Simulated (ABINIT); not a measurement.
NbB2:

```
Nb B
1.0
     3.08600    0.00000    0.00000
    -1.54300    2.67255    0.00000
     0.00000    0.00000    3.30600
Nb B
1 2
Direct
  0.00000 0.00000 0.00000
  0.66667 0.33333 0.50000
  0.33333 0.66667 0.50000
```

Base run:

```yaml
Program: ABINIT 10.8.3 (patched build)
Functional: r2SCAN
Potentials_or_basis: JTH PAW PBE v2.0
Cutoff: 517 eV
k_mesh: 10 × 10 × 8
Occupations: fermi-dirac, width 0.05 eV
Spin: no spin polarisation
```

Its results: band gap on the k mesh none (metal or under the smearing width); pressure 4.3 GPa.

The run is repeated on the same cell with these changes: potentials or basis from JTH PAW PBE v2.0 to unnamed-code NC r2SCAN; cutoff from 517 eV to 1415 eV. What comes out?

Band gap on the k mesh none (metal or under the smearing width); pressure 5.5 GPa.

Caveats: the PAW data sets were made with another functional, which shifts forces and pressure a little (some runs); the atomic spheres overlap (some runs).

Run times: of two timed runs behind this (r2SCAN single point; inputs of 3 atoms), the shorter took 23 s of wall time and the longer 3.8 min, on 4 MPI ranks of Arm Neoverse V1. Launch command: `mpirun --bind-to none -np 4 abinit run.abi > log 2>&1`. The hosts were shared with other jobs, which can slow a run.
